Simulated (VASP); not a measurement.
# NiH (Fm-3m) in VASP: a series of runs

The runs below take NiH through single point, electrostatic potential, band structure, density of states, with r2SCAN+rVV10+U, PBE+rVV10+U, vdW-DF, LDA+U, PBE.

Everything below comes from runs of VASP 6.6.1. Logs are shortened: lines on timing, memory, paths and dates and some standing lists are left out, and cuts for length are marked.

**1. The structure**

The structure is cubic, space group Fm-3m (No. 225). Conventional cell: a = 3.677 Å, b = 3.677 Å, c = 3.677 Å, α = 90.00°, β = 90.00°, γ = 90.00°. Ni (site symmetry m-3m) has 6 H at 1.84 Å as nearest neighbours. H (site symmetry m-3m) is surrounded by 6 Ni at 1.84 Å.

The cell comes from a database or a generator and needn't be the stable form of this composition.

**2. Single point, r2SCAN+rVV10+U, collinear spin, ferromagnetic start**

run.py reads:

```python
from ase.calculators.vasp import Vasp
from ase.dft.bandgap import bandgap
from ase.spacegroup import crystal

atoms = crystal(
    ['Ni', 'H'],
    basis=[[0.0, 0.0, 0.0], [0.5, 0.0, 0.0]],
    spacegroup=225,
    setting=1,
    cellpar=[3.67734249, 3.67734249, 3.67734249, 90.0, 90.0, 90.0],
    primitive_cell=True,
)
atoms.set_initial_magnetic_moments([1.0, 0.0])
calc = Vasp(
    directory='calc',
    xc='r2scan+rvv10',
    pp='PBE',
    setups='minimal',
    prec='Accurate',
    encut=500,
    ediff=1e-08,
    ismear=0,
    sigma=0.1,
    lreal=False,
    lasph=True,
    nelm=120,
    algo='Normal',
    isif=2,
    lwave=False,
    lcharg=False,
    ispin=2,
    lorbit=11,
    lmaxmix=4,
    ldautype=2,
    ldauprint=1,
    lmixtau=True,
    kspacing=0.2,
    isym=1,
    ldau_luj={'Ni': {'L': 2, 'U': 8, 'J': 0.5}},
)
atoms.calc = calc

print('energy (eV):', atoms.get_potential_energy())
print('free energy (eV):', atoms.get_potential_energy(force_consistent=True))
print('forces (eV/A):')
print(atoms.get_forces())
print('stress (eV/A^3, Voigt):', atoms.get_stress())
print('Fermi level (eV):', calc.get_fermi_level())
print('moment (muB):', atoms.get_magnetic_moment())
print('site moments (muB):', atoms.get_magnetic_moments())
gap, top, bottom = bandgap(calc)
print('band gap (eV):', gap, 'from (spin, k, band)', top, 'to', bottom)
```

Potentials or basis: VASP PAW PBE potentials, release 64 (Ni, H).

Launch:

```bash
$ python run.py
```

Output:

```text
<dir> UserWarning: vdW has been enabled, however no location for the vdw_kernel.bindat file has been specified. Set ASE_VASP_VDW environment variable to copy the vdW kernel.
  warnings.warn(
energy (eV): -11.12948641
free energy (eV): -11.13058544
forces (eV/A):
[[-0.  0. -0.]
 [ 0. -0.  0.]]
stress (eV/A^3, Voigt): [ 0.1475826  0.1475826  0.1475826 -0.         0.        -0.       ]
Fermi level (eV): 7.75610379
moment (muB): -2.66e-05
site moments (muB): [-0.  0.]
band gap (eV): 0.0 from (spin, k, band) (None, None, None) to (None, None, None)
```

OUTCAR:

```text
ENCUT = 500.000000
   BPARAM = 11.950000
   EDIFF = 1.00e-08
   METAGGA = R2SCAN
   PREC = Accurate
   ISIF = 2
   ISMEAR = 0
   ISPIN = 2
   ISYM = 1
   LORBIT = 11
   NELM = 120
   LASPH = .TRUE.
   LREAL = .FALSE.

 ion  position               nearest neighbor table
   1  0.000  0.000  0.000-   2 1.84   2 1.84   2 1.84   2 1.84   2 1.84   2 1.84
   2  0.500  0.500  0.500-   1 1.84   1 1.84   1 1.84   1 1.84   1 1.84   1 1.84

  LATTYP: Found a face centered cubic cell.
 ALAT       =     3.6773424900

  Lattice vectors:

 A1 = (   0.0000000000,   1.8386712450,   1.8386712450)
 A2 = (   1.8386712450,   0.0000000000,   1.8386712450)
 A3 = (   1.8386712450,   1.8386712450,   0.0000000000)

Analysis of symmetry for initial positions (statically):
=====================================================================
 Subroutine PRICEL returns:
 Original cell was already a primitive cell.

 Routine SETGRP: Setting up the symmetry group for a
 face centered cubic supercell.

 Subroutine GETGRP returns: Found 48 space group operations
 (whereof 48 operations were pure point group operations)
 out of a pool of 48 trial point group operations.

The static configuration has the point symmetry O_h .

Analysis of symmetry for dynamics (positions and initial velocities):
=====================================================================
 Subroutine PRICEL returns:
 Original cell was already a primitive cell.

 Routine SETGRP: Setting up the symmetry group for a
 face centered cubic supercell.

 Subroutine GETGRP returns: Found 48 space group operations
 (whereof 48 operations were pure point group operations)
 out of a pool of 48 trial point group operations.

The dynamic configuration has the point symmetry O_h .

Analysis of structural, dynamic, and magnetic symmetry:
=====================================================================
 Subroutine PRICEL returns:
 Original cell was already a primitive cell.

 Routine SETGRP: Setting up the symmetry group for a
 face centered cubic supercell.

 Subroutine GETGRP returns: Found 48 space group operations
 (whereof 48 operations were pure point group operations)
 out of a pool of 48 trial point group operations.

The overall configuration has the point symmetry O_h .

 Subroutine INISYM returns: Found 48 space group operations
 (whereof 48 operations are pure point group operations),
 and found     1 'primitive' translations

----------------------------------------------------------------------------------------
[... 144 lines left out ...]
   U (eV)           for each species LDAUU =   8.0  0.0
   J (eV)           for each species LDAUJ =   0.5  0.0
   METAGGA = R2SCAN    functional components
   LHFCALC =     F    Hartree Fock is set to
   AEXX    =    0.0000 exact exchange contribution
   IVDW_NL    =     2    kernel type
   BPARAM     =11.9500
   IVDW    =     0    specifies the selected vdW correction
   LEPSILON=     F    determine dielectric tensor
   LRPA    =     F    only Hartree local field effects (RPA)
 spin polarized calculation
 Gauss-broadening in eV      SIGMA  =   0.10
  energy-cutoff  :      500.00
  volume of cell :       12.43
 maximum number of plane-waves:       331
   NGX =  9   NGY =  9   NGZ =  9

 number of electron      11.0000007 magnetization       0.5592453

 Free energy of the ion-electron system (eV)
  ---------------------------------------------------
  ext. energy  EPLUGINS =         0.00000000
  ---------------------------------------------------
  free energy    TOTEN  =       -12.74349950 eV

  energy without entropy =      -12.73356159  energy(sigma->0) =      -12.73853054

atom =   1  type =  1  l = 2

 onsite density matrix

spin component  1

  0.9215 -0.0000 -0.0000 -0.0000  0.0000
 -0.0000  0.9215 -0.0000 -0.0000  0.0000
 -0.0000 -0.0000  0.8596 -0.0000  0.0000
 -0.0000 -0.0000 -0.0000  0.9215  0.0000
  0.0000  0.0000  0.0000  0.0000  0.8596

spin component  2

  0.9215 -0.0000 -0.0000 -0.0000  0.0000
 -0.0000  0.9215 -0.0000 -0.0000  0.0000
 -0.0000 -0.0000  0.8596 -0.0000  0.0000
 -0.0000 -0.0000 -0.0000  0.9215  0.0000
  0.0000  0.0000  0.0000  0.0000  0.8596

 occupancies and eigenvectors

  o =  0.8596  v =  0.0000 -0.0000  0.0234  0.0000 -0.9997  0.0000  0.0000  0.0000  0.0000  0.0000      0.0000  0.0000  0.0000  0.0000  0.0000  0.0000  0.0000  0.0000  0.0000  0.0000
  o =  0.8596  v =  0.0000 -0.0000 -0.9997 -0.0000 -0.0234  0.0000  0.0000  0.0000  0.0000  0.0000      0.0000  0.0000  0.0000  0.0000  0.0000  0.0000  0.0000  0.0000  0.0000  0.0000
  o =  0.8596  v =  0.0000  0.0000  0.0000  0.0000  0.0000  0.0000  0.0000  0.0247  0.0000 -0.9997      0.0000  0.0000  0.0000  0.0000  0.0000  0.0000  0.0000  0.0000  0.0000  0.0000
  o =  0.8596  v =  0.0000  0.0000  0.0000  0.0000  0.0000  0.0000 -0.0000 -0.9997  0.0000 -0.0247      0.0000  0.0000  0.0000  0.0000  0.0000  0.0000  0.0000  0.0000  0.0000  0.0000
  o =  0.9215  v =  0.0000  0.0000  0.0000  0.0000  0.0000  1.0000  0.0000  0.0000  0.0000  0.0000      0.0000  0.0000  0.0000  0.0000  0.0000  0.0000  0.0000  0.0000  0.0000  0.0000
  o =  0.9215  v =  0.0000  0.0000  0.0000  0.0000  0.0000  0.0000  0.9359 -0.0000  0.3523  0.0000      0.0000  0.0000  0.0000  0.0000  0.0000  0.0000  0.0000  0.0000  0.0000  0.0000
  o =  0.9215  v =  0.0000  0.0000  0.0000  0.0000  0.0000  0.0000 -0.3523  0.0000  0.9359 -0.0000      0.0000  0.0000  0.0000  0.0000  0.0000  0.0000  0.0000  0.0000  0.0000  0.0000
  o =  0.9215  v =  1.0000  0.0000  0.0000  0.0000  0.0000  0.0000  0.0000  0.0000  0.0000  0.0000      0.0000  0.0000  0.0000  0.0000  0.0000  0.0000  0.0000  0.0000  0.0000  0.0000
  o =  0.9215  v =  0.0000  0.9358 -0.0000  0.3526 -0.0000  0.0000  0.0000  0.0000  0.0000  0.0000      0.0000  0.0000  0.0000  0.0000  0.0000  0.0000  0.0000  0.0000  0.0000  0.0000
  o =  0.9215  v =  0.0000 -0.3526 -0.0000  0.9358  0.0000  0.0000  0.0000  0.0000  0.0000  0.0000      0.0000  0.0000  0.0000  0.0000  0.0000  0.0000  0.0000  0.0000  0.0000  0.0000

 number of electron      11.0000008 magnetization      -0.0000266

 Free energy of the ion-electron system (eV)
  ---------------------------------------------------
  ext. energy  EPLUGINS =         0.00000000
  ---------------------------------------------------
  free energy    TOTEN  =       -11.13058544 eV

  energy without entropy =      -11.12838739  energy(sigma->0) =      -11.12948641

 E-fermi :   7.7561     XC(G=0): -14.1117

 val. band max:        7.6999963957   @ k =   0.4000   0.4000   0.0000
 cond. band min:       7.7821403619   @ k =  -0.3333   0.2000   0.0667
 fundamental gap:      0.0821439662
 Fermi energy:         7.7561037867

------------------------ aborting loop because EDIFF is reached ----------------------------------------

  FORCE on cell =-STRESS in cart. coord.  units (eV):
  Direction    XX          YY          ZZ          XY          YZ          ZX
  --------------------------------------------------------------------------------------
  -------------------------------------------------------------------------------------
  Total       -1.8347513     -1.8347513     -1.8347513      0.0000000      0.0000000     -0.0000000
  in kB     -236.4533879   -236.4533879   -236.4533879      0.0000000      0.0000000     -0.0000000
  external PRESSURE =    -236.4533879 kB  Pullay stress =       0.0000000 kB

 VOLUME and BASIS-vectors are now :
 -----------------------------------------------------------------------------
  energy-cutoff  :      500.00
  volume of cell :       12.43
      direct lattice vectors                 reciprocal lattice vectors
     0.000000000  1.838671245  1.838671245    -0.271935509  0.271935509  0.271935509
     1.838671245  0.000000000  1.838671245     0.271935509 -0.271935509  0.271935509
     1.838671245  1.838671245  0.000000000     0.271935509  0.271935509 -0.271935509

 POSITION                                       TOTAL-FORCE (eV/Angst)
 -----------------------------------------------------------------------------------
      0.00000      0.00000      0.00000        -0.000000      0.000000     -0.000000
      1.83867      1.83867      1.83867         0.000000     -0.000000      0.000000
 -----------------------------------------------------------------------------------
    total drift:                                0.000000     -0.000000     -0.000000

  FREE ENERGIE OF THE ION-ELECTRON SYSTEM (eV)
  ---------------------------------------------------
  free  energy   TOTEN  =       -11.1305854406 eV

  energy  without entropy=      -11.1283873886  energy(sigma->0) =      -11.12948641

 total charge

# of ion       s       p       d       tot
------------------------------------------
    1        0.372   0.445   8.926   9.743
    2        0.492   0.030   0.000   0.522
--------------------------------------------------
tot          0.864   0.475   8.926  10.265

 magnetization (x)

# of ion       s       p       d       tot
------------------------------------------
    1       -0.000  -0.000  -0.000  -0.000
    2        0.000   0.000   0.000   0.000
--------------------------------------------------
tot          0.000  -0.000  -0.000  -0.000
```

INCAR:

```text
ENCUT = 500.000000
KSPACING = 0.200000
SIGMA = 0.100000
BPARAM = 11.950000
CPARAM = 0.009300
EDIFF = 1.00e-08
ALGO = Normal
METAGGA = R2SCAN
PREC = Accurate
ISIF = 2
ISMEAR = 0
ISPIN = 2
ISYM = 1
LDAUPRINT = 1
LDAUTYPE = 2
LMAXMIX = 4
LORBIT = 11
NELM = 120
LASPH = .TRUE.
LCHARG = .FALSE.
LUSE_VDW = .TRUE.
LWAVE = .FALSE.
LMIXTAU = .TRUE.
LREAL = .FALSE.
LDAU = .TRUE.
LDAUL = 2 -1
LDAUU = 8.000 0.000
LDAUJ = 0.500 0.000
MAGMOM = 1*1.0000 1*0.0000
```

Run time: 2.2 min. Hardware: 1 thread of Intel Xeon Platinum 8488C (Sapphire Rapids), shared host; peak memory 0.2 GiB.

Results:

```yaml
Free_energy: -11.1306 eV
Pressure: -23.6 GPa
Band_gap_on_the_k_mesh: none (metal or under the smearing width)
Net_moment: 0.00 μB per cell
Valence_electrons_inside_the_program's_atomic_spheres: Ni 9.74; H 0.52
```

Eigenvalues of the final occupation matrices:
```tsv
site	spin	trace	eigenvalues
site 1 d	1	4.48	0.86 0.86 0.92 0.92 0.92
site 1 d	2	4.48	0.86 0.86 0.92 0.92 0.92
```

Caveat: the PAW data sets were made with another functional, which shifts forces and pressure a little; pairwise dispersion overbinds metals, which lowers pressure and volume; the U is typed as a test and isn't derived for this compound.

**3. Electrostatic potential, PBE+rVV10+U, collinear spin, ferromagnetic start (volume scaled by 0.88)**

INCAR reads:

```
SYSTEM = NiH
ALGO = Normal
BPARAM = 10.0
CPARAM = 0.0093
EDIFF = 1E-7
ENCUT = 520
GGA = PE
ISIF = 2
ISMEAR = 0
ISPIN = 2
IVDW_NL = 2
LASPH = .True.
LCHARG = .True.
LDAU = .True.
LDAUJ = 0 0
LDAUL = 2 -1
LDAUPRINT = 1
LDAUTYPE = 2
LDAUU = 3 0
LMAXMIX = 4
LORBIT = 11
LREAL = .False.
LUSE_VDW = .True.
LVHAR = .True.
LWAVE = .False.
MAGMOM = 1 0
NELM = 120
PREC = Accurate
SIGMA = 0.05
```

KPOINTS reads:

```
k-points
0
Gamma
  12 12 12
  0 0 0
```

POSCAR reads:

```
NiH
1.0
    0.0000000000      1.7619691835      1.7619691835
    1.7619691835      0.0000000000      1.7619691835
    1.7619691835      1.7619691835      0.0000000000
Ni H
1 1
Cartesian
    0.0000000000      0.0000000000      0.0000000000
    1.7619691835      1.7619691835      1.7619691835
```

Potentials or basis: VASP PAW PBE potentials, release 64 (Ni, H).

Launch:

```bash
$ cat potpaw_PBE.64/Ni/POTCAR potpaw_PBE.64/H/POTCAR > POTCAR
$ mpirun -np 1 vasp_std > vasp.out
```

It took 44 s on 1 thread of Intel Xeon Platinum 8488C (Sapphire Rapids), shared host; peak memory 0.19 GiB.

It converged, with:

- Free energy: -6.7135 eV
- Pressure: 29.3 GPa
- Band gap on the k mesh: none (metal or under the smearing width)
- Net moment: 0.00 μB per cell
- Valence electrons inside the program's atomic spheres: Ni 9.83; H 0.57

Levels at points of the mesh, in eV from the Fermi level:
Spin up:
```
           k point  band 4  band 5  band 6  band 7  band 8  band 9
(0.00, 0.00, 0.00)   -2.77   -1.61   -1.61   16.97   22.74   23.46
(0.50, 0.00, 0.00)   -3.00   -0.77   -0.77    4.67   14.19   23.37
(0.50, 0.50, 0.00)   -0.53   -0.53    0.78    4.45   12.43   12.43
```
Spin down:
```tsv
k point	band 4	band 5	band 6	band 7	band 8	band 9
(0.00, 0.00, 0.00)	-2.77	-1.61	-1.61	16.97	22.74	23.46
(0.50, 0.00, 0.00)	-3.00	-0.77	-0.77	4.67	14.19	23.37
(0.50, 0.50, 0.00)	-0.53	-0.53	0.78	4.45	12.43	12.43
```

Eigenvalues of the final occupation matrices:
```csv
site,spin,trace,eigenvalues
site 1 d,1,4.39,0.86 0.86 0.89 0.89 0.89
site 1 d,2,4.39,0.86 0.86 0.89 0.89 0.89
```

Caveat: pairwise dispersion overbinds metals, which lowers pressure and volume; the U is typed as a test and isn't derived for this compound. The state reached can hang on the start; a lower one may exist.

**4. Band structure, vdW-DF, collinear spin, ferromagnetic start**

run.py reads:

```python
from ase.calculators.vasp import Vasp
from ase.dft.bandgap import bandgap
from ase.spacegroup import crystal

atoms = crystal(
    ['Ni', 'H'],
    basis=[[0.0, 0.0, 0.0], [0.5, 0.0, 0.0]],
    spacegroup=225,
    setting=1,
    cellpar=[3.67734249, 3.67734249, 3.67734249, 90.0, 90.0, 90.0],
    primitive_cell=True,
)
atoms.set_initial_magnetic_moments([1.0, 0.0])
calc = Vasp(
    directory='calc',
    xc='vdw-df',
    pp='PBE',
    setups='recommended',
    prec='Accurate',
    encut=520,
    ediff=1e-06,
    ismear=-1,
    sigma=0.02,
    lreal=False,
    lasph=True,
    nelm=150,
    algo='Normal',
    isif=2,
    lwave=False,
    lcharg=True,
    ispin=2,
    lorbit=11,
    lmaxmix=4,
    kpts=[12, 12, 12],
    gamma=True,
    nbands=16,
    nelect=10.9,
)
atoms.calc = calc

print('energy (eV):', atoms.get_potential_energy())
print('free energy (eV):', atoms.get_potential_energy(force_consistent=True))
efermi = calc.get_fermi_level()
print('Fermi level (eV):', efermi)
path = atoms.cell.bandpath(npoints=60, eps=1e-4)
print('path:', path.path)
calc.set(kpts=path.kpts, reciprocal=True, icharg=11, isym=0, lcharg=False)
calc.calculate(atoms)
print('gap on the path (eV):', bandgap(calc, efermi=efermi)[0])
print('direct gap on the path (eV):', bandgap(calc, efermi=efermi, direct=True)[0])
```

Launch:

```bash
$ python run.py
```

It took 50 s on 1 thread of Intel Xeon Platinum 8488C (Sapphire Rapids), shared host; peak memory 0.24 GiB.

These settings aren't checked as converged (typed here: NELECT = 10.900000): the numbers below hold their error.

Results:

```yaml
Band_gap_along_the_path: none (metal or under the smearing width)
Net_moment: 0.00 μB per cell
```

Caveat: the cell is charged against a uniform background, so pressure and absolute levels hang on convention; the log is that of the step along the path at fixed density, whose energy, stress, charges and moments have no meaning; the PAW data sets were made with another functional, which shifts forces and pressure a little.

[end of part 1 of 2]
